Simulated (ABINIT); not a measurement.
Crystal: TiRu.

```
CELL_PARAMETERS angstrom
3.06700 0.00000 0.00000
0.00000 3.06700 0.00000
0.00000 0.00000 3.06700
ATOMIC_POSITIONS crystal
Ru 0.00000 0.00000 0.00000
Ti 0.50000 0.50000 0.50000
```

| Item | Value |
| --- | --- |
| Program | ABINIT 10.8.3 (patched build) |
| Task | single point |
| Functional | PBE |
| Potentials or basis | JTH PAW PBE v2.0 |
| Cutoff | 408 eV |
| k mesh | 9 × 9 × 9 |
| Occupations | fermi-dirac, width 0.05 eV |
| Spin | no spin polarisation |

On this cell: pressure 3.5 GPa; largest force zero by symmetry; band gap on the k mesh none (metal or under the smearing width).

The same run follows on a disturbed copy (atoms moved at random, drawn with an rms of 0.05 Å):

```xyz
2
Lattice="3.0670 0.0000 0.0000 0.0000 3.0670 0.0000 0.0000 0.0000 3.0670" Properties=species:S:1:pos:R:3 pbc="T T T"
Ru   -0.0343    0.0528   -0.0056
Ti    1.4924    1.4920    1.5367
```

Task: What does the disturbed cell give?

Result: The energy (extrapolated to zero smearing) moves by +13.5 meV/atom; pressure 4.1 GPa; largest force 0.567 eV/Å; band gap on the k mesh none (metal or under the smearing width).

Forces in eV/Å, atoms in the order of the input:
```
Ru  -0.035 -0.563  0.054
Ti   0.035  0.563 -0.054
```

Stress tensor (GPa, compression positive):
```
 4.17  0.03 -0.01
 0.03  3.91 -0.04
-0.01 -0.04  4.12
```

Of two timed runs behind this (PBE single point; inputs of 2 atoms), the shorter took 22 s of wall time and the longer 2.5 min, on one thread of Arm Neoverse V2. Launch command: `abinit run.abi > log 2>&1`. The hosts were shared with other jobs, which can slow a run.
